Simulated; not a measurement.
Where the states of BaZn lie

```
CELL_PARAMETERS angstrom
4.07851 0.00000 0.00000
0.00000 4.07851 0.00000
0.00000 0.00000 4.07851
ATOMIC_POSITIONS crystal
Ba 0.00000 0.00000 0.00000
Zn 0.50000 0.50000 0.50000
```

Conventional cell: a = 4.079 Å, b = 4.079 Å, c = 4.079 Å, α = 90.00°, β = 90.00°, γ = 90.00°. Ba (atom 1) is surrounded by 8 Zn at 3.53 Å. Zn (atom 2) is surrounded by 8 Ba at 3.53 Å.

The cell is the one relaxed in the Materials Project (mp-902), not relaxed further here; entries there can be hypothetical.

No spin–orbit coupling, which matters for the heavy atoms here.

Theory: DFT, r2SCAN, all-electron LAPW, scalar-relativistic.

Numerical set-up: a Γ-centred 10×10×10 k mesh, Fermi–Dirac smearing of 0.03 eV, basis error target 0.25 meV/atom, no spin polarisation.

States per eV and cell, averaged over 0.6 eV, from -5.8 to 2.4 eV, with energies (bin centres) from the Fermi level; empty bins are left out. 

| E (eV) | total |
| --- | --- |
| -5.6 | 0.02 |
| -5.0 | 0.23 |
| -4.4 | 0.52 |
| -3.8 | 2.12 |
| -3.2 | 0.38 |
| -2.6 | 0.06 |
| -1.4 | 0.22 |
| -0.8 | 1.20 |
| -0.2 | 2.11 |
| 0.4 | 1.40 |
| 1.0 | 1.78 |
| 1.6 | 0.79 |
| 2.2 | 3.33 |

Cost: the run behind this (2 atoms in its input) took 21 s of wall time on one thread (processor not recorded). The program was a development build.
